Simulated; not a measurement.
MgO2H2 (P-3m1) from a database of computed structures, relaxed with r2SCAN+rVV10, was run in a PAW code under altered settings. All numbers are computed, without spin polarisation but where a row says otherwise.

```
CELL_PARAMETERS angstrom
2.71122 -1.56685 0.12016
2.71122 1.56685 0.12016
-0.20432 0.00000 4.60800
ATOMIC_POSITIONS crystal
Mg 0.93852 0.06148 0.00000
H 0.27185 0.39481 0.56674
H 0.60519 0.72815 0.43326
O 0.27185 0.39480 0.77512
O 0.60520 0.72815 0.22488
```

The base run's other keys:
```yaml
kpoints:
  mp_grid: { grid: [6, 6, 4] }
hamiltonian:
  xc: pbe
scf:
  occupations: { method: fixed }
  n_extra_bands: 5
```

It takes 6 iterations with 759 plane waves at 420 eV and 47 k points, and leaves a mean stress of +5.39 GPa. The gap over this mesh is 4.596 eV. It ran on 4 threads of Arm Neoverse V2, on a shared host.

Outcomes, with energy and stress as changes against the base:

| setting | outcome | ΔF (meV/atom) | Δ mean stress (GPa) | gap on the mesh (eV) | iterations | wall time |
| --- | --- | --- | --- | --- | --- | --- |
| scf.occupations: methfessel_paxton 0.2 | converged | 0.0 | 0.00 | 4.596 | 6 | 0.54 s |
| scf.occupations: gaussian 0.2 | converged | 0.0 | 0.00 | 4.596 | 6 | 0.59 s |
| kpoints.mp_grid.grid: [2, 2, 2] | converged | +85 | +2.02 | 4.520 | 6 | 0.31 s |
| scf.mixing.beta: 0.05 | converged | 0.0 | 0.00 | 4.596 | 9 | 0.64 s |
| accuracy: high | converged | 0.0 | 0.00 | 4.596 | 8 | 0.66 s |
| basis.ecutwfc: 250 | converged, warned | +818 | +0.60 | 4.354 | 7 | 0.37 s |
| scf.occupations: methfessel_paxton 0.05 | converged | 0.0 | 0.00 | 4.596 | 6 | 0.54 s |
| scf.n_extra_bands: 0 | converged | 0.0 | 0.00 | 4.596 | 6 | 0.49 s |
| scf.n_extra_bands: 1 | converged | 0.0 | 0.00 | 4.596 | 6 | 0.49 s |
| scf.occupations: fermi_dirac 0.2 | converged | 0.0 | 0.00 | 4.596 | 6 | 0.54 s |
| basis.ecutrho_ratio: 8 | converged | 0.0 | 0.00 | 4.596 | 6 | 0.57 s |
| scf.convergence.dr2_threshold: 1.0 | converged, warned | 0.0 | 0.0 | 4.596 | 6 | 0.58 s |

A dash marks a value that wasn't obtained or can't be compared. Stress is positive in compression. The base took 0.69 s.

- kpoints.mp_grid.grid: [2, 2, 2]. The free energy moves by +85 meV an atom, the mean stress by +2.02 GPa and the gap on the mesh by -0.077 eV (to 4.520). The mesh is too coarse.
- basis.ecutwfc: 250. 329 plane waves in place of 759. The free energy moves by +818 meV an atom, the mean stress by +0.60 GPa (single components by up to 2.9) and the gap on the mesh by -0.242 eV (to 4.354). The basis is too small: these are errors of the cutoff. Warned: cutoff below recommended.
- scf.convergence.dr2_threshold: 1.0. It converges in 6 iterations, as the base does. Even so loose a threshold leaves the results unchanged here, which can't be counted on. Warned: force scf threshold loose, stress scf threshold loose.

Within 1 meV an atom, 0.1 GPa and 0.005 eV of the base stay: scf.occupations: methfessel_paxton 0.2; scf.occupations: gaussian 0.2; scf.mixing.beta: 0.05; accuracy: high; scf.occupations: methfessel_paxton 0.05; scf.n_extra_bands: 0; scf.n_extra_bands: 1; scf.occupations: fermi_dirac 0.2; basis.ecutrho_ratio: 8; scf.convergence.dr2_threshold: 1.0.
